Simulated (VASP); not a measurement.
Wanted: an ASE script for a VASP 6.6.1 run.

```yaml
Task: equation of state
Functional: revPBE
Dispersion: D2
Potentials_or_basis: VASP PAW PBE potentials, release 64 (K_sv, Cl)
Cutoff: 520 eV
k_mesh: 7 × 7 × 7
Occupations: tetrahedron
Spin: no spin polarisation
Further_INCAR_settings: ALGO = Normal; EDIFF = 1.00e-06
```

The system is KCl (Sylvite).

```
K Cl
1.0
     0.00000    3.14647    3.14647
     3.14647    0.00000    3.14647
     3.14647    3.14647    0.00000
K Cl
1 1
Direct
  0.00000 0.00000 0.00000
  0.50000 0.50000 0.50000
```

The input as run:

run.py

```python
from ase import Atoms
from ase.calculators.vasp import Vasp
from ase.eos import EquationOfState
from ase.io import Trajectory
from ase.units import GPa

atoms = Atoms(
    ['K', 'Cl'],
    cell=[[0.0, 3.14647, 3.14647], [3.14647, 0.0, 3.14647], [3.14647, 3.14647, 0.0]],
    scaled_positions=[[0.0, 0.0, 0.0], [0.5, 0.5, 0.5]],
    pbc=True,
)
calc = Vasp(
    directory='calc',
    xc='revpbe',
    pp='PBE',
    setups='recommended',
    prec='Accurate',
    encut=520,
    ediff=1e-06,
    ismear=-5,
    sigma=0.05,
    lreal=False,
    lasph=True,
    nelm=60,
    algo='Normal',
    isif=2,
    lwave=False,
    lcharg=False,
    ivdw=1,
    kpts=[7, 7, 7],
    gamma=True,
)
atoms.calc = calc
cell = atoms.cell.copy()
volumes, energies = [], []
traj = Trajectory('eos.traj', 'w')
for x in [0.94, 0.96, 0.98, 1.0, 1.02, 1.04, 1.06]:
    atoms.set_cell(cell * x ** (1 / 3), scale_atoms=True)
    volumes.append(atoms.get_volume())
    energies.append(atoms.get_potential_energy())
    traj.write(atoms)
    print(f'{x:5.2f} {volumes[-1]:12.5f} {energies[-1]:14.6f}')

v0, e0, B = EquationOfState(volumes, energies, eos='murnaghan').fit()
print(f'V0 = {v0:.4f} A^3, E0 = {e0:.6f} eV, B = {B / GPa:.2f} GPa')
```

Potentials or basis: VASP PAW PBE potentials, release 64 (K_sv, Cl).

Run with:

```console
$ python run.py
```

Results of the run:

| Item | Value |
| --- | --- |
| Equilibrium volume | 33.51 Å³/atom (rough: see the caveat) |
| Bulk modulus | 22 GPa (rough) |

Caveat: the minimum lies near or beyond the end of the volumes run; the PAW data sets were made with another functional, which shifts forces and pressure a little.

It took 2.4 min on 1 thread of Intel(R) Xeon(R) Platinum 8488C (Sapphire Rapids), on a shared host, peak memory 0.19 GiB.
